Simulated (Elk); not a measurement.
# MnPt (P4/mmm): Kerr rotation and ellipticity

```
CELL_PARAMETERS angstrom
2.83000 0.00000 0.00000
0.00000 2.83000 0.00000
0.00000 0.00000 3.66000
ATOMIC_POSITIONS crystal
Mn 0.00000 0.00000 0.00000
Pt 0.50000 0.50000 0.50000
```

Geometry: a structure as deposited in COD; nothing is relaxed.

Settings: LDA, 10×10×8 k mesh, Fermi–Dirac smearing of 0.05 eV. Elk is version 11.2.3 with local patches, all-electron APW+lo. Site moments are integrated in spheres about the atoms. Seed fields start moments on Mn1↑, Pt2↑.

Spin–orbit coupling is on, with moments along z. The ground state is converged again, to looser thresholds, on a 15×15×12 mesh, where the moments are read and the optical conductivity of independent particles is summed with a Lorentzian width of 0.4 eV and a Drude term of the same width. θ + iε = −σxy/(σxx √(1 + 4πiσxx/ω)) for light along z, polarised along x, and the spin magnetisation along +z, which has the majority spins' angular momentum along −z.

```
ħω (eV)  rotation θ (°)  ellipticity ε (°)  Re σxx (10¹⁵ s⁻¹)  ω Im σxy (10³⁰ s⁻²)
   0.30          -0.076             +0.199               9.48               +0.055
   0.60          -0.253             +0.421               6.56               +0.290
   0.90          -0.626             +0.439               5.55               +0.588
   1.20          -0.844             +0.163               5.55               +0.859
   1.50          -0.852             -0.055               5.69               +1.083
   1.80          -0.859             -0.239               5.55               +1.247
   2.10          -0.796             -0.465               5.61               +1.408
   2.39          -0.639             -0.656               5.64               +1.404
   2.69          -0.390             -0.802               5.56               +1.142
   2.99          -0.079             -0.812               5.55               +0.662
   3.29          +0.229             -0.717               5.53               +0.020
   3.59          +0.560             -0.439               5.42               -0.853
   3.89          +0.679             +0.073               5.19               -1.361
   4.19          +0.434             +0.602               4.90               -1.013
   4.49          -0.071             +0.832               4.67               -0.084
   4.79          -0.517             +0.762               4.48               +0.764
   5.09          -0.846             +0.591               4.30               +1.365
   5.39          -1.137             +0.315               4.15               +1.862
   5.69          -1.259             -0.114               4.12               +2.168
   5.99          -1.130             -0.500               4.17               +2.156
   6.29          -0.906             -0.680               4.20               +1.902
   6.59          -0.809             -0.780               4.02               +1.658
   6.88          -0.644             -1.031               3.74               +1.275
```

Question: What spin and orbital moments go with this spectrum?

Answer: Site moments (μB): Mn1 3.45, Pt2 0.34. Cell moment 4.01 μB. Orbital moments in the spheres (μB, signed like the spin moments): Mn1 +0.035, Pt2 +0.036.

Elk makes no search for lower states. An unnamed-code run of the same cell ends with similar spin moments, but no second code checked the orbital moments or the optical spectrum, which moves with the basis, the empty states and the mesh. Elk adds the coupling by second variation, which makes splittings of heavy p states low. These are results for the start and cell typed. The real compound can order otherwise, in a larger cell, or not at all, since semilocal functionals at zero temperature often overstate magnetism.

Cost: the Elk run behind this (2 atoms in its input) took 9.1 min (wall time) on 2 threads of Arm Neoverse V1. Launch command: `OMP_NUM_THREADS=2 elk`. The host was shared, so the time is rough.
